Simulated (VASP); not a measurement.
Input of a VASP 6.6.1 run:

Contents of POSCAR:

```
KNbO3
1.0
    4.0291827800      0.0000000000      0.0000000000
    0.0000000000      4.0291827800      0.0000000000
    0.0000000000      0.0000000000      4.0291827800
Nb K O
1 1 3
Direct
    0.5000000000      0.5000000000      0.5000000000
    0.0000000000      0.0000000000      0.0000000000
    0.5000000000      0.5000000000      0.0000000000
    0.5000000000      0.0000000000      0.5000000000
    0.0000000000      0.5000000000      0.5000000000
```

File INCAR.step1:

```
SYSTEM = KNbO3
ALGO     = Fast           ! electronic algorithm
EDIFF    = 1E-7           ! SCF threshold, eV
ENCUT    = 900            ! plane-wave cutoff, eV
GGA      = PE             ! functional
ISIF     = 2              ! what is computed and relaxed
ISMEAR   = -1             ! smearing method
LASPH    = .True.         ! aspherical terms in the spheres
LCHARG   = .True.         ! write CHGCAR
LMAXMIX  = 4              ! l up to which the mixer works
LREAL    = .False.        ! projectors in reciprocal space
LWAVE    = .False.        ! write WAVECAR
NBANDS   = 28             ! bands
NELM     = 60             ! most SCF steps
PREC     = Accurate       ! precision mode
SIGMA    = 0.05           ! smearing width, eV
```

The input KPOINTS.step1:

```
k-points
0
Gamma
  5 5 5
  0 0 0
```

File INCAR.step2:

```
SYSTEM = KNbO3
ALGO     = Fast           ! electronic algorithm
EDIFF    = 1E-7           ! SCF threshold, eV
ENCUT    = 900            ! plane-wave cutoff, eV
GGA      = PE             ! functional
ICHARG   = 11             ! starting density
ISIF     = 2              ! what is computed and relaxed
ISMEAR   = 0              ! smearing method
LASPH    = .True.         ! aspherical terms in the spheres
LCHARG   = .False.        ! write CHGCAR
LMAXMIX  = 4              ! l up to which the mixer works
LREAL    = .False.        ! projectors in reciprocal space
LWAVE    = .False.        ! write WAVECAR
NBANDS   = 28             ! bands
NELM     = 60             ! most SCF steps
PREC     = Accurate       ! precision mode
SIGMA    = 0.05           ! smearing width, eV
```

Contents of KPOINTS.step2:

```
path GXMGRX,MR
15
line-mode
reciprocal
 0.0000000000  0.0000000000  0.0000000000  G
 0.0000000000  0.5000000000  0.0000000000  X

 0.0000000000  0.5000000000  0.0000000000  X
 0.5000000000  0.5000000000  0.0000000000  M

 0.5000000000  0.5000000000  0.0000000000  M
 0.0000000000  0.0000000000  0.0000000000  G

 0.0000000000  0.0000000000  0.0000000000  G
 0.5000000000  0.5000000000  0.5000000000  R

 0.5000000000  0.5000000000  0.5000000000  R
 0.0000000000  0.5000000000  0.0000000000  X

 0.5000000000  0.5000000000  0.0000000000  M
 0.5000000000  0.5000000000  0.5000000000  R
```

Potentials or basis: VASP PAW PBE potentials, release 64 (Nb_sv_GW, K_sv_GW, O_GW).

The run is started by

```bash
$ cat potpaw_PBE.64/Nb_sv_GW/POTCAR potpaw_PBE.64/K_sv_GW/POTCAR potpaw_PBE.64/O_GW/POTCAR > POTCAR
$ cp INCAR.step1 INCAR
$ cp KPOINTS.step1 KPOINTS
$ mpirun -np 1 vasp_std > vasp.out
$ cp INCAR.step2 INCAR
$ cp KPOINTS.step2 KPOINTS
$ mpirun -np 1 vasp_std > vasp.out
```

(1) What does it give for the band gap along the path?

(2) What does it give for the band gap on the k mesh?

Answers

(1) 1.51 eV, indirect (least direct gap 2.17 eV).

(2) 1.62 eV, indirect (least direct gap 2.17 eV).

Caveat: the log is that of the step along the path at fixed density, whose energy, stress, charges and moments have no meaning; the mesh misses the band edges, which the band path finds closer together.

The PBE band structure behind this (5 atoms in its input) took 8.9 min on one MPI rank of Intel Xeon Platinum 8259CL (Skylake/Cascade Lake). The host was shared with other jobs, which can slow a run.
